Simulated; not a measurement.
HoBi: single point with PBE

Crystal: HoBi.

```
Bi Ho
1.0
     3.88302    0.00000    0.00000
     0.00000    3.88302    0.00000
     0.00000    0.00000    3.88302
Bi Ho
1 1
Cartesian
  1.9415 1.9415 1.9415
  0.0000 0.0000 0.0000
```

Measurements of this composition are mostly on another form, of space group No. 225.

* Program: an electronic-structure code
* Task: single point
* Functional: PBE
* Potentials or basis: built-in PAW
* Cutoff: 420 eV (not typed: the program's choice for these potentials)
* k mesh: 7 × 7 × 7
* Occupations: fermi-dirac, width 0.05 eV
* Spin: no spin polarisation

- Pressure: 1.6 GPa
- Band gap on the k mesh: none (metal or under the smearing width)

Levels at points of the mesh, in eV from the Fermi level:
```csv
k point,band 15,band 16,band 17,band 18,band 19,band 20,band 21,band 22,band 23
"(0.00, 0.00, 0.00)",-0.13,-0.13,-0.09,0.33,0.33,0.97,0.97,0.97,1.93
```

It took 0.87 s on 2 threads of Arm Neoverse V2, with other jobs on the host, peak memory 0.33 GiB.

Caveat: spin-orbit coupling is left out, which moves the levels of the heavy elements; without U or exact exchange the f levels are misplaced, which can close gaps and shift moments and volumes. Spin polarisation is off, so any magnetic state and its effect on volume and gap are missing.
